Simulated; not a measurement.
**TiS2 under changes of volume**

One of the cells (19.139 Å³/atom); the others are scaled copies at fixed shape and fractional positions:

```
Ti S
1.0
     3.41200    0.00000    0.00000
    -1.70600    2.95488    0.00000
     0.00000    0.00000    5.69500
Ti S
1 2
Direct
  0.00000 0.00000 0.00000
  0.66667 0.33333 0.75000
  0.33333 0.66667 0.25000
```

* Program: an electronic-structure code
* Functional: LDA
* Potentials or basis: all-electron LAPW, scalar-relativistic
* Cutoff: 231 eV (chosen from the basis error)
* Basis error allowed: 0.002 eV/atom
* k mesh: 9 × 9 × 5
* Occupations: fermi-dirac, width 0.05 eV
* Spin: no spin polarisation

```tsv
volume (Å³/atom)	energy over the lowest point (meV/atom)	pressure (GPa)	largest force (eV/Å)
17.991	0.00	-0.2	0.283
18.374	3.32	-2.5	0.028
18.756	11.67	-4.5	0.208
19.139	24.56	-6.3	0.428
19.522	41.52	-7.9	0.631
19.905	62.13	-9.3	0.820
20.287	?	?	?
```

Question: What does the run at 20.287 Å³/atom give?

Answer: Energy over the lowest point 86.03 meV/atom; pressure -10.6 GPa; largest force 0.996 eV/Å.

Worked out: A Birch-Murnaghan fit of order 3 (a polynomial in V^(-2/3)) to the other rows has its minimum at 17.95 Å³/atom, just outside them, with B0 = V·E''(V) = 112 GPa and B' = 4.1 at fixed shape and positions, which overstates the stiffness. It gives 85.95 meV/atom at 20.287 Å³/atom, against the run's 86.03, and -dE/dV = -10.6 GPa, against -10.6.

Energies are extrapolated to zero smearing.

Run times: 7 timed runs behind this (LDA single point; inputs of 3 atoms) took 11 to 15 s of wall time each (median 12 s), on 2 threads of AMD EPYC 7R43 (Zen 3). Launch command: `dft run input.yaml --threads 2 --pin off --max-ram 6144MiB --backend cpu --events-out ev --progress --plain --runs-dir out`. The hosts were shared, and the program was a development build.
